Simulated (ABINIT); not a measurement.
HfS:

```
CELL_PARAMETERS angstrom
3.38520 0.00000 0.00000
-1.69260 2.93167 0.00000
0.00000 0.00000 3.42924
ATOMIC_POSITIONS crystal
Hf 0.00000 0.00000 0.00000
S 0.66667 0.33333 0.50000
```

The cell comes from a database or a generator and needn't be the stable form of this composition.

Base run:

| Item | Value |
| --- | --- |
| Program | ABINIT 10.8.3 (patched build) |
| Functional | AM05 |
| Potentials or basis | JTH PAW PBE v2.0 |
| Cutoff | 653 eV |
| k mesh | 9 × 9 × 8 |
| Occupations | fermi-dirac, width 0.05 eV |
| Spin | no spin polarisation |

Its results: band gap on the k mesh none (metal or under the smearing width); pressure -4.5 GPa.

Q: After a change of settings the same cell gave: band gap on the k mesh none (metal or under the smearing width); pressure -3.0 GPa. Which change was it?
A. functional from AM05 to BLYP
B. functional from AM05 to WC
C. functional from AM05 to PW91
D. functional from AM05 to LDA

A: B.

Caveats: the PAW data sets were made with another functional, which shifts forces and pressure a little.

Timing: 9 timed runs behind this (inputs of 2 atoms) took 23 to 28 s of wall time each (median 25 s), on one thread of Arm Neoverse V2. Among them: PBE single point, 23 s; PW91 single point, 28 s. The times give a sense of scale, and aren't a controlled comparison. The hosts were shared, so the times are rough.
